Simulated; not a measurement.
Write the native input for the program that does the following.

* Task: single point
* Functional: r2SCAN
* Dispersion: D3(BJ)
* Potentials or basis: all-electron LAPW, Dirac moment of small components
* Cutoff: 350 eV (chosen from the basis error)
* Basis error allowed: 0.001 eV/atom
* k mesh: 7 × 7 × 4
* Occupations: methfessel-paxton, width 0.05 eV
* Spin: collinear spin, program default start
* Search for lower states: off

The system is CdSe (Cadmoselite).

```
Cd Se
1.0
     4.30000    0.00000    0.00000
    -2.15000    3.72391    0.00000
     0.00000    0.00000    7.02000
Cd Se
2 2
Direct
  0.66113 0.33218 0.48806
  0.29938 0.66552 0.97414
  0.68048 0.35130 0.88800
  0.35039 0.64498 0.38359
```

The cell isn't the ideal one: atoms moved at random, drawn with an rms of 0.15 Å.

The input as run:

input.yaml

```yaml
crystal:
  lattice:
    - [4.3, 0.0, 0.0]
    - [-2.15, 3.7239092363, 0.0]
    - [0.0, 0.0, 7.02]
  atoms:
    - { symbol: Cd, position: [0.661126, 0.332182, 0.488064] }
    - { symbol: Cd, position: [0.299377, 0.665516, -0.025859] }
    - { symbol: Se, position: [0.680483, 0.351305, 0.887996] }
    - { symbol: Se, position: [0.350391, 0.644979, 0.38359] }
kpoints:
  mp_grid: { grid: [7, 7, 4] }
scf:
  occupations: { method: methfessel_paxton, width: 0.05 }
  lower_state_search: "off"
hamiltonian:
  xc: r2scan
  dispersion: d3bj
  pseudopotentials:
    kind: all_electron
    lapw: { basis_error: 0.001, small_component_spin: dirac_moment }
magnetization:
  spin_polarized: true
output:
  forces: true
  stress: true
  eigenvalues: true
```

Potentials or basis: all-electron LAPW, Dirac moment of small components.

Launch:

```bash
$ dft run input.yaml --threads 2 --pin off --max-ram 6144MiB --backend cpu --events-out ev --progress --plain --runs-dir out
```

Results of the run:

```yaml
Pressure: 2.3 GPa
Largest_force: 2.052 eV/Å
Band_gap_on_the_k_mesh: 1.21 eV, direct
Net_moment: 0.00 μB per cell
Absolute_moment: 0.00 μB per cell
```

Caveat: the dispersion damping was fitted for another functional or another form of the correction.

Wall time 8.1 min on 2 threads of Arm Neoverse V1, with other jobs on the host, peak memory 2.1 GiB.
